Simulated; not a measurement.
# MoC: convergence and cost

This session on MoC sets out to sweep the k-point mesh.

Program: an electronic-structure code. Level of theory: DFT PBE, scalar-relativistic, plane waves, PAW. These are calculated values, not measurements.

1 further run of the same task is left out (set aside as unsound or not needed).

## Step 1: The system as given

It takes space group P-6m2 (No. 187, hexagonal). The conventional cell has a = 2.912 Å, b = 2.912 Å, c = 2.820 Å, α = 90.00°, β = 90.00°, γ = 120.00°. Around Mo (site symmetry -6m2) lie 6 C at 2.19 Å. Around C (site symmetry -6m2) lie 6 Mo at 2.19 Å.

Coordinates:

```cif
data_structure
_symmetry_space_group_name_H-M 'P-6m2'
_symmetry_Int_Tables_number 187
_cell_length_a 2.9120
_cell_length_b 2.9120
_cell_length_c 2.8204
_cell_angle_alpha 90.000
_cell_angle_beta 90.000
_cell_angle_gamma 120.000
_cell_volume 20.71
loop_
_atom_site_label
_atom_site_type_symbol
_atom_site_symmetry_multiplicity
_atom_site_Wyckoff_symbol
_atom_site_fract_x
_atom_site_fract_y
_atom_site_fract_z
_atom_site_occupancy
Mo1 Mo 1 a 0.00000 0.00000 0.00000 1
C1 C 1 d 0.33333 0.66667 0.50000 1
```

The structure comes from the Materials Project (structure only); it is used as listed.

## Step 2: The base run, which the others are set against

input.yaml

```yaml
crystal:
  lattice:
    - [2.9119914325, 0.0, 0.0]
    - [-1.4559957163, 2.5218585562, 0.0]
    - [0.0, 0.0, 2.82037804]
  atoms:
    - { symbol: Mo, position: [0.0, 0.0, 0.0] }
    - { symbol: C, position: [0.33333333, 0.66666667, 0.5] }
basis:
  ecutwfc: 420
kpoints:
  mp_grid: { grid: [18, 18, 14] }
hamiltonian:
  xc: pbe
scf:
  occupations: { method: gaussian, width: 0.1 }
output:
  forces: true
  stress: true
  eigenvalues: true
  populations: true
```

It was run beforehand and gave: -2603.6064 eV/atom at zero smearing, pressure 1.53 GPa, largest force 0.000 eV/Å, no gap on the mesh, in 6 SCF cycles and 4 s.

## Step 3: K-point mesh: 3×3×2

input.yaml

```yaml
crystal:
  lattice:
    - [2.9119914325, 0.0, 0.0]
    - [-1.4559957163, 2.5218585562, 0.0]
    - [0.0, 0.0, 2.82037804]
  atoms:
    - { symbol: Mo, position: [0.0, 0.0, 0.0] }
    - { symbol: C, position: [0.3333333333, 0.6666666667, 0.5] }
basis:
  ecutwfc: 420
kpoints:
  mp_grid: { grid: [3, 3, 2] }
hamiltonian:
  xc: pbe
scf:
  occupations: { method: gaussian, width: 0.1 }
output:
  forces: true
  stress: true
  eigenvalues: true
```

Log (excerpt; [...] marks lines left out):

```text
Warning: RAYON_NUM_THREADS=2 ignored (pool sized by the plan → 2); use --threads N
[...]
Pseudopotentials: kind: paw
Pseudopotential: Mo, paw, valence charge 14, recommended cutoff 420 eV (normal), Mo.paw
Pseudopotential: C, paw, valence charge 4, recommended cutoff 420 eV (normal), C.paw
Functional definition: PBE
[...]
Crystal: 2 atoms, lattice volume = 20.712 Å³
Basis set: ecut = 420 eV, 405 PW (Γ), exchange–correlation on 40×40×40 points (8 copies of the dense FFT grid, shifted against one another)
Bands: 13, of which v1, the nominal top of the filled ones, is band 9 counted from 1 (8 counted from 0)
Symmetry: 12 space group operations
Space group: P-6m2 (ITA 187), of the structure as read, at distance tolerance 2.7e-5 Å
k-points: 6 of 18 (time reversal used)
[...]
SCF iter   1: F=—  HF=-5206.769409 eV  |F-HF|=—  |Δ(HF+E_count)|=         —  Δρ=1.11e-2  dr2=1.62e-2  ethr=1.77e-3  ⟨swp⟩=5.2  Hψ=405  notcnv=0
[...]
SCF iter   6: F=-5206.767453 eV  HF=-5206.767453 eV  |F-HF|=4.67e-10  |Δ(HF+E_count)|=   1.24e-8  Δρ=3.27e-6  dr2=8.79e-10  ethr=2.56e-10  ⟨swp⟩=2.0  Hψ=277  notcnv=0
[...]
SCF converged after 6 iterations
Free energy (F): -5206.767453 eV
[...]
E sigma→0 (E₀):  -5206.766386 eV
Entropy (-TS):   -0.002133 eV (-1.067 meV/atom)
Fermi energy:    19.586768 eV
[...]
--- Forces (eV/Å), atoms counted from 1 ---
  atom   1  Mo    -0.00000000    -0.00000000     0.00000000
  atom   2  C     -0.00000000    -0.00000000     0.00000000
[...]
--- Stress (GPa, compression-positive) ---
       11.264726       0.000000       0.000000
        0.000000      11.264726       0.000000
        0.000000       0.000000      -1.085433
  P = ⅓ Tr σ = 7.1480 GPa (71.480 kbar)
--- Band table (eV; the first three rows and the last of 6) ---
  k-point 0: bands = ["-41.9239", "-15.7506", "-15.5512", "-15.5512", "5.9464", "15.1473", "16.0006", "16.0006", "19.6939", "21.4714", "21.4714", "24.5257", "24.5257"]
[...]
```

Run time: 0.27 s. Hardware: 2 threads of an Arm CPU, shared host; peak memory 0.25 GiB.

Result: -2603.3832 eV/atom at zero smearing, pressure 7.15 GPa and no gap on the mesh.

## Step 4: K-point mesh set to 3×3×4

input.yaml, as its differences from that of step 3:

```diff
@@ -11,3 +11,3 @@
 kpoints:
-  mp_grid: { grid: [3, 3, 2] }
+  mp_grid: { grid: [3, 3, 4] }
 hamiltonian:
```

Log (excerpt; [...] marks lines left out):

```text
Warning: RAYON_NUM_THREADS=2 ignored (pool sized by the plan → 2); use --threads N
[...]
[... 4 set-up lines as earlier in the session ...]
[...]
Crystal: 2 atoms, lattice volume = 20.712 Å³
Basis set: ecut = 420 eV, 405 PW (Γ), exchange–correlation on 40×40×40 points (8 copies of the dense FFT grid, shifted against one another)
Bands: 13, of which v1, the nominal top of the filled ones, is band 9 counted from 1 (8 counted from 0)
[... 2 set-up lines as earlier in the session ...]
k-points: 9 of 36 (time reversal used)
[...]
SCF iter   1: F=—  HF=-5206.977967 eV  |F-HF|=—  |Δ(HF+E_count)|=         —  Δρ=1.02e-2  dr2=1.35e-2  ethr=1.77e-3  ⟨swp⟩=5.0  Hψ=587  notcnv=0
[...]
SCF iter   6: F=-5206.979869 eV  HF=-5206.979869 eV  |F-HF|=1.64e-10  |Δ(HF+E_count)|=   7.03e-9  Δρ=1.78e-6  dr2=1.50e-10  ethr=3.89e-11  ⟨swp⟩=2.0  Hψ=374  notcnv=0
[...]
SCF converged after 6 iterations
Free energy (F): -5206.979869 eV
[...]
E sigma→0 (E₀):  -5206.975630 eV
Entropy (-TS):   -0.008479 eV (-4.239 meV/atom)
Fermi energy:    19.509427 eV
[...]
--- Forces (eV/Å), atoms counted from 1 ---
  atom   1  Mo    -0.00000000    -0.00000000     0.00000000
  atom   2  C     -0.00000000    -0.00000000     0.00000000
[...]
--- Stress (GPa, compression-positive) ---
        8.766925       0.000000       0.000000
        0.000000       8.766925       0.000000
        0.000000       0.000000      -0.109881
  P = ⅓ Tr σ = 5.8080 GPa (58.080 kbar)
--- Band table (eV; the first three rows and the last of 9) ---
  k-point 0: bands = ["-41.8573", "-15.6204", "-15.5219", "-15.5219", "5.9251", "15.2250", "15.9811", "15.9811", "19.6387", "21.5420", "21.5420", "24.5033", "24.5033"]
[...]
```

Wall time 0.3 s (2 threads of an Arm CPU, shared host); peak memory 0.25 GiB.

Read-out: -2603.4878 eV/atom at zero smearing, pressure 5.81 GPa and no gap on the mesh.

## Step 5: K-point mesh set to 6×6×4

input.yaml, as its differences from that of step 4:

```diff
@@ -11,3 +11,3 @@
 kpoints:
-  mp_grid: { grid: [3, 3, 4] }
+  mp_grid: { grid: [6, 6, 4] }
 hamiltonian:
```

Log (excerpt; [...] marks lines left out):

```text
Warning: RAYON_NUM_THREADS=2 ignored (pool sized by the plan → 2); use --threads N
[...]
[... 4 set-up lines as earlier in the session ...]
[...]
Crystal: 2 atoms, lattice volume = 20.712 Å³
Basis set: ecut = 420 eV, 405 PW (Γ), exchange–correlation on 40×40×40 points (8 copies of the dense FFT grid, shifted against one another)
Bands: 13, of which v1, the nominal top of the filled ones, is band 9 counted from 1 (8 counted from 0)
[... 2 set-up lines as earlier in the session ...]
k-points: 21 of 144 (time reversal used)
[...]
SCF iter   1: F=—  HF=-5207.177593 eV  |F-HF|=—  |Δ(HF+E_count)|=         —  Δρ=1.13e-2  dr2=6.79e-3  ethr=1.77e-3  ⟨swp⟩=5.2  Hψ=1403  notcnv=0
[...]
SCF iter   6: F=-5207.181565 eV  HF=-5207.181565 eV  |F-HF|=8.91e-11  |Δ(HF+E_count)|=   8.78e-9  Δρ=2.59e-6  dr2=4.55e-10  ethr=7.53e-11  ⟨swp⟩=2.1  Hψ=906  notcnv=0
[...]
SCF converged after 6 iterations
Free energy (F): -5207.181565 eV
[...]
E sigma→0 (E₀):  -5207.180515 eV
Entropy (-TS):   -0.002099 eV (-1.050 meV/atom)
Fermi energy:    19.367318 eV
[...]
--- Forces (eV/Å), atoms counted from 1 ---
  atom   1  Mo    -0.00000000    -0.00000000     0.00000000
  atom   2  C     -0.00000000    -0.00000000     0.00000000
[...]
--- Stress (GPa, compression-positive) ---
        2.925425       0.000000       0.000000
        0.000000       2.925425       0.000000
        0.000000       0.000000      -0.052065
  P = ⅓ Tr σ = 1.9329 GPa (19.329 kbar)
--- Band table (eV; the first three rows and the last of 21) ---
  k-point 0: bands = ["-41.9019", "-15.6741", "-15.5543", "-15.5543", "5.9537", "15.2123", "15.9899", "15.9899", "19.6909", "21.5103", "21.5103", "24.5289", "24.5289"]
[...]
```

Run time: 0.4 s. Hardware: 2 threads of an Arm CPU, shared host; peak memory 0.26 GiB.

This run gives -2603.5903 eV/atom at zero smearing, pressure 1.93 GPa and no gap on the mesh.

## Step 6: K-point mesh set to 6×6×6

input.yaml, as its differences from that of step 5:

```diff
@@ -11,3 +11,3 @@
 kpoints:
-  mp_grid: { grid: [6, 6, 4] }
+  mp_grid: { grid: [6, 6, 6] }
 hamiltonian:
```

Log (excerpt; [...] marks lines left out):

```text
[...]
SCF converged after 6 iterations
Free energy (F): -5207.212792 eV
[...]
E sigma→0 (E₀):  -5207.209840 eV
Entropy (-TS):   -0.005904 eV (-2.952 meV/atom)
Fermi energy:    19.214384 eV
[...]
--- Forces (eV/Å), atoms counted from 1 ---
  atom   1  Mo    -0.00000000    -0.00000000     0.00000000
  atom   2  C     -0.00000000    -0.00000000     0.00000000
[...]
--- Stress (GPa, compression-positive) ---
        2.871108       0.000000       0.000000
        0.000000       2.871108       0.000000
        0.000000       0.000000      -1.327719
  P = ⅓ Tr σ = 1.4715 GPa (14.715 kbar)
--- Band table (eV; the first three rows and the last of 28) ---
  k-point 0: bands = ["-41.8781", "-15.6405", "-15.5383", "-15.5383", "5.9520", "15.2258", "15.9903", "15.9903", "19.6834", "21.5312", "21.5312", "24.5293", "24.5293"]
[...]
```

Run time: 0.51 s. Hardware: 2 threads of an Arm CPU, shared host; peak memory 0.26 GiB.

This run gives -2603.6049 eV/atom at zero smearing, pressure 1.47 GPa and no gap on the mesh.

## Step 7: K-point mesh set to 9×9×6

input.yaml, as its differences from that of step 6:

```diff
@@ -11,3 +11,3 @@
 kpoints:
-  mp_grid: { grid: [6, 6, 6] }
+  mp_grid: { grid: [9, 9, 6] }
 hamiltonian:
```

Log (excerpt; [...] marks lines left out):

```text
[...]
SCF converged after 6 iterations
Free energy (F): -5207.209448 eV
[...]
E sigma→0 (E₀):  -5207.208603 eV
Entropy (-TS):   -0.001691 eV (-0.845 meV/atom)
Fermi energy:    19.224874 eV
[...]
--- Forces (eV/Å), atoms counted from 1 ---
  atom   1  Mo    -0.00000000    -0.00000000     0.00000000
  atom   2  C     -0.00000000    -0.00000000     0.00000000
[...]
--- Stress (GPa, compression-positive) ---
        2.052169       0.000000       0.000000
        0.000000       2.052169       0.000000
        0.000000       0.000000       0.980064
  P = ⅓ Tr σ = 1.6948 GPa (16.948 kbar)
--- Band table (eV; the first three rows and the last of 48) ---
  k-point 0: bands = ["-41.9019", "-15.6470", "-15.5681", "-15.5681", "5.9594", "15.2218", "15.9818", "15.9818", "19.6961", "21.5199", "21.5199", "24.5284", "24.5284"]
[...]
```

Wall time 0.65 s (2 threads of an Arm CPU, shared host); peak memory 0.27 GiB.

This run gives -2603.6043 eV/atom at zero smearing, pressure 1.69 GPa and no gap on the mesh.

## Step 8: K-point mesh set to 12×12×10

input.yaml, as its differences from that of step 7:

```diff
@@ -11,3 +11,3 @@
 kpoints:
-  mp_grid: { grid: [9, 9, 6] }
+  mp_grid: { grid: [12, 12, 10] }
 hamiltonian:
```

Log (excerpt; [...] marks lines left out):

```text
Warning: RAYON_NUM_THREADS=2 ignored (pool sized by the plan → 2); use --threads N
[...]
[... 4 set-up lines as earlier in the session ...]
[...]
Crystal: 2 atoms, lattice volume = 20.712 Å³
Basis set: ecut = 420 eV, 405 PW (Γ), exchange–correlation on 40×40×40 points (8 copies of the dense FFT grid, shifted against one another)
Bands: 13, of which v1, the nominal top of the filled ones, is band 9 counted from 1 (8 counted from 0)
[... 2 set-up lines as earlier in the session ...]
k-points: 114 of 1440 (time reversal used)
[...]
SCF iter   1: F=—  HF=-5207.210716 eV  |F-HF|=—  |Δ(HF+E_count)|=         —  Δρ=9.52e-3  dr2=5.30e-3  ethr=1.77e-3  ⟨swp⟩=5.2  Hψ=7572  notcnv=0
[...]
SCF iter   6: F=-5207.214254 eV  HF=-5207.214254 eV  |F-HF|=5.92e-9  |Δ(HF+E_count)|=   1.24e-8  Δρ=8.97e-6  dr2=1.07e-8  ethr=5.56e-10  ⟨swp⟩=4.4  Hψ=5010  notcnv=0
[...]
SCF converged after 6 iterations
Free energy (F): -5207.214254 eV
[...]
E sigma→0 (E₀):  -5207.212915 eV
Entropy (-TS):   -0.002678 eV (-1.339 meV/atom)
Fermi energy:    19.189577 eV
[...]
--- Forces (eV/Å), atoms counted from 1 ---
  atom   1  Mo    -0.00000000    -0.00000000     0.00000000
  atom   2  C     -0.00000000    -0.00000000     0.00000000
[...]
--- Stress (GPa, compression-positive) ---
        1.439721       0.000000       0.000000
        0.000000       1.439721       0.000000
        0.000000       0.000000       1.391343
  P = ⅓ Tr σ = 1.4236 GPa (14.236 kbar)
--- Band table (eV; the first three rows and the last of 114) ---
  k-point 0: bands = ["-41.8833", "-15.6287", "-15.5515", "-15.5515", "5.9590", "15.2304", "15.9857", "15.9857", "19.6949", "21.5335", "21.5335", "24.5311", "24.5311"]
[...]
```

Run time: 1.2 s. Hardware: 2 threads of an Arm CPU, shared host; peak memory 0.3 GiB.

Result: -2603.6065 eV/atom at zero smearing, pressure 1.42 GPa and no gap on the mesh.

## Step 9: K-point mesh set to 15×15×12

input.yaml, as its differences from that of step 8:

```diff
@@ -11,3 +11,3 @@
 kpoints:
-  mp_grid: { grid: [12, 12, 10] }
+  mp_grid: { grid: [15, 15, 12] }
 hamiltonian:
```

Log (excerpt; [...] marks lines left out):

```text
[...]
SCF converged after 6 iterations
Free energy (F): -5207.213754 eV
[...]
E sigma→0 (E₀):  -5207.212608 eV
Entropy (-TS):   -0.002291 eV (-1.146 meV/atom)
Fermi energy:    19.196409 eV
[...]
--- Forces (eV/Å), atoms counted from 1 ---
  atom   1  Mo    -0.00000000    -0.00000000     0.00000000
  atom   2  C     -0.00000000    -0.00000000     0.00000000
[...]
--- Stress (GPa, compression-positive) ---
        1.395563       0.000000       0.000000
        0.000000       1.395563       0.000000
        0.000000       0.000000       1.984775
  P = ⅓ Tr σ = 1.5920 GPa (15.920 kbar)
--- Band table (eV; the first three rows and the last of 189) ---
  k-point 0: bands = ["-41.8963", "-15.6394", "-15.5641", "-15.5641", "5.9580", "15.2252", "15.9819", "15.9819", "19.6943", "21.5246", "21.5246", "24.5272", "24.5272"]
[...]
```

Run time: 1.9 s. Hardware: 2 threads of an Arm CPU, shared host; peak memory 0.34 GiB.

Read-out: -2603.6063 eV/atom at zero smearing, pressure 1.59 GPa and no gap on the mesh.

## Step 10: K-point mesh set to 15×15×14

input.yaml, as its differences from that of step 9:

```diff
@@ -11,3 +11,3 @@
 kpoints:
-  mp_grid: { grid: [15, 15, 12] }
+  mp_grid: { grid: [15, 15, 14] }
 hamiltonian:
```

Log (excerpt; [...] marks lines left out):

```text
Warning: RAYON_NUM_THREADS=2 ignored (pool sized by the plan → 2); use --threads N
[...]
[... 4 set-up lines as earlier in the session ...]
[...]
Crystal: 2 atoms, lattice volume = 20.712 Å³
Basis set: ecut = 420 eV, 405 PW (Γ), exchange–correlation on 40×40×40 points (8 copies of the dense FFT grid, shifted against one another)
Bands: 13, of which v1, the nominal top of the filled ones, is band 9 counted from 1 (8 counted from 0)
[... 2 set-up lines as earlier in the session ...]
k-points: 216 of 3150 (time reversal used)
[...]
SCF iter   1: F=—  HF=-5207.210096 eV  |F-HF|=—  |Δ(HF+E_count)|=         —  Δρ=9.58e-3  dr2=5.03e-3  ethr=1.77e-3  ⟨swp⟩=5.3  Hψ=14384  notcnv=0
[...]
SCF iter   6: F=-5207.213623 eV  HF=-5207.213623 eV  |F-HF|=2.19e-9  |Δ(HF+E_count)|=   9.88e-9  Δρ=5.72e-6  dr2=3.94e-9  ethr=3.35e-10  ⟨swp⟩=2.1  Hψ=10162  notcnv=0
[...]
SCF converged after 6 iterations
Free energy (F): -5207.213623 eV
[...]
E sigma→0 (E₀):  -5207.212393 eV
Entropy (-TS):   -0.002461 eV (-1.230 meV/atom)
Fermi energy:    19.190956 eV
[...]
--- Forces (eV/Å), atoms counted from 1 ---
  atom   1  Mo    -0.00000000    -0.00000000     0.00000000
  atom   2  C     -0.00000000    -0.00000000     0.00000000
[...]
--- Stress (GPa, compression-positive) ---
        1.426269       0.000000       0.000000
        0.000000       1.426269       0.000000
        0.000000       0.000000       1.767703
  P = ⅓ Tr σ = 1.5401 GPa (15.401 kbar)
--- Band table (eV; the first three rows and the last of 216) ---
  k-point 0: bands = ["-41.8926", "-15.6343", "-15.5616", "-15.5616", "5.9584", "15.2274", "15.9822", "15.9822", "19.6938", "21.5278", "21.5278", "24.5282", "24.5282"]
[...]
```

Wall time 2.2 s (2 threads of an Arm CPU, shared host); peak memory 0.35 GiB.

Result: -2603.6062 eV/atom at zero smearing, pressure 1.54 GPa and no gap on the mesh.

## Step 11: K-point mesh: 18×18×16

input.yaml, as its differences from that of step 10:

```diff
@@ -11,3 +11,3 @@
 kpoints:
-  mp_grid: { grid: [15, 15, 14] }
+  mp_grid: { grid: [18, 18, 16] }
 hamiltonian:
```

Log (excerpt; [...] marks lines left out):

```text
[...]
SCF converged after 6 iterations
Free energy (F): -5207.214757 eV
[...]
E sigma→0 (E₀):  -5207.213716 eV
Entropy (-TS):   -0.002080 eV (-1.040 meV/atom)
Fermi energy:    19.163934 eV
[...]
--- Forces (eV/Å), atoms counted from 1 ---
  atom   1  Mo    -0.00000000    -0.00000000     0.00000000
  atom   2  C     -0.00000000    -0.00000000     0.00000000
[...]
--- Stress (GPa, compression-positive) ---
        1.448327       0.000000       0.000000
        0.000000       1.448327       0.000000
        0.000000       0.000000       1.683034
  P = ⅓ Tr σ = 1.5266 GPa (15.266 kbar)
--- Band table (eV; the first three rows and the last of 333) ---
  k-point 0: bands = ["-41.8881", "-15.6335", "-15.5557", "-15.5557", "5.9557", "15.2281", "15.9835", "15.9835", "19.6898", "21.5297", "21.5297", "24.5268", "24.5268"]
[...]
```

It took 3.2 s on 2 threads of an Arm CPU, shared host; peak memory 0.38 GiB.

This run gives -2603.6069 eV/atom at zero smearing, pressure 1.53 GPa and no gap on the mesh.

## Step 12: K-point mesh set to 24×24×22

input.yaml, as its differences from that of step 11:

```diff
@@ -11,3 +11,3 @@
 kpoints:
-  mp_grid: { grid: [18, 18, 16] }
+  mp_grid: { grid: [24, 24, 22] }
 hamiltonian:
```

Log (excerpt; [...] marks lines left out):

```text
[...]
SCF converged after 6 iterations
Free energy (F): -5207.214750 eV
[...]
E sigma→0 (E₀):  -5207.213858 eV
Entropy (-TS):   -0.001785 eV (-0.893 meV/atom)
Fermi energy:    19.175704 eV
[...]
--- Forces (eV/Å), atoms counted from 1 ---
  atom   1  Mo    -0.00000000    -0.00000000     0.00000000
  atom   2  C     -0.00000000    -0.00000000     0.00000000
[...]
--- Stress (GPa, compression-positive) ---
        1.386713       0.000000       0.000000
        0.000000       1.386713       0.000000
        0.000000       0.000000       1.771910
  P = ⅓ Tr σ = 1.5151 GPa (15.151 kbar)
--- Band table (eV; the first three rows and the last of 732) ---
  k-point 0: bands = ["-41.8903", "-15.6347", "-15.5581", "-15.5581", "5.9571", "15.2274", "15.9833", "15.9833", "19.6920", "21.5285", "21.5285", "24.5278", "24.5278"]
[...]
```

Wall time 6.9 s (2 threads of an Arm CPU, shared host); peak memory 0.51 GiB.

Read-out: -2603.6069 eV/atom at zero smearing, pressure 1.52 GPa and no gap on the mesh.

## Step 13: K-point mesh set to 27×27×24

input.yaml, as its differences from that of step 12:

```diff
@@ -11,3 +11,3 @@
 kpoints:
-  mp_grid: { grid: [24, 24, 22] }
+  mp_grid: { grid: [27, 27, 24] }
 hamiltonian:
```

Log (excerpt; [...] marks lines left out):

```text
Warning: RAYON_NUM_THREADS=2 ignored (pool sized by the plan → 2); use --threads N
[...]
[... 4 set-up lines as earlier in the session ...]
[...]
Crystal: 2 atoms, lattice volume = 20.712 Å³
Basis set: ecut = 420 eV, 405 PW (Γ), exchange–correlation on 40×40×40 points (8 copies of the dense FFT grid, shifted against one another)
Bands: 13, of which v1, the nominal top of the filled ones, is band 9 counted from 1 (8 counted from 0)
[... 2 set-up lines as earlier in the session ...]
k-points: 975 of 17496 (time reversal used)
[...]
SCF iter   1: F=—  HF=-5207.210976 eV  |F-HF|=—  |Δ(HF+E_count)|=         —  Δρ=9.58e-3  dr2=5.16e-3  ethr=1.77e-3  ⟨swp⟩=5.3  Hψ=65016  notcnv=0
[...]
SCF iter   6: F=-5207.214495 eV  HF=-5207.214495 eV  |F-HF|=4.59e-9  |Δ(HF+E_count)|=   1.20e-8  Δρ=8.86e-6  dr2=9.05e-9  ethr=5.56e-10  ⟨swp⟩=4.2  Hψ=41717  notcnv=0
[...]
SCF converged after 6 iterations
Free energy (F): -5207.214495 eV
[...]
E sigma→0 (E₀):  -5207.213371 eV
Entropy (-TS):   -0.002249 eV (-1.125 meV/atom)
Fermi energy:    19.176837 eV
[...]
--- Forces (eV/Å), atoms counted from 1 ---
  atom   1  Mo    -0.00000000    -0.00000000     0.00000000
  atom   2  C     -0.00000000    -0.00000000     0.00000000
[...]
--- Stress (GPa, compression-positive) ---
        1.416822       0.000000       0.000000
        0.000000       1.416822       0.000000
        0.000000       0.000000       1.691799
  P = ⅓ Tr σ = 1.5085 GPa (15.085 kbar)
--- Band table (eV; the first three rows and the last of 975) ---
  k-point 0: bands = ["-41.8893", "-15.6332", "-15.5574", "-15.5574", "5.9573", "15.2280", "15.9833", "15.9833", "19.6920", "21.5294", "21.5294", "24.5281", "24.5281"]
[...]
```

Wall time 9.2 s (2 threads of an Arm CPU, shared host); peak memory 0.59 GiB.

Read-out: -2603.6067 eV/atom at zero smearing, pressure 1.51 GPa and no gap on the mesh.

## Step 14: Summary: the k-point mesh

ΔE: energy per atom at zero smearing, less that of the run at 27×27×24. Pressure is positive in compression.

| mesh | ΔE (meV/atom) | pressure (GPa) | irreducible points | SCF cycles | CPU time |
| --- | --- | --- | --- | --- | --- |
| 3×3×2 | 223 | 7.15 | 6 | 6 | 0.44 s |
| 3×3×4 | 119 | 5.81 | 9 | 6 | 0.49 s |
| 6×6×4 | 16.4 | 1.93 | 21 | 6 | 0.69 s |
| 6×6×6 | 1.77 | 1.47 | 28 | 6 | 0.88 s |
| 9×9×6 | 2.38 | 1.69 | 48 | 6 | 1.2 s |
| 12×12×10 | 0.23 | 1.42 | 114 | 6 | 2.3 s |
| 15×15×12 | 0.38 | 1.59 | 189 | 6 | 3.8 s |
| 15×15×14 | 0.49 | 1.54 | 216 | 6 | 4.3 s |
| 18×18×14 | 0.24 | 1.53 | 296 | 6 | 7.7 s |
| 18×18×16 | -0.17 | 1.53 | 333 | 6 | 6.2 s |
| 24×24×22 | -0.24 | 1.52 | 732 | 6 | 14 s |
| 27×27×24 | 0.00 | 1.51 | 975 | 6 | 18 s |

Times: CPU seconds on a shared machine, a rough guide.

## Step 15: Outcome

| quantity | value |
| --- | --- |
| k-point mesh: within 10 and 1 meV/atom of 27×27×24 from | 6×6×6; 12×12×10 |

What this shows: For the k-point mesh, the energy stays within 1 meV/atom of the reference from 12×12×10 on, at about 0.13 of the reference's time. That is measured against the best run here, which may itself be short of the limit. The error changes sign along the series, since a k mesh isn't variational, and a metal needs dense meshes to resolve its Fermi surface.
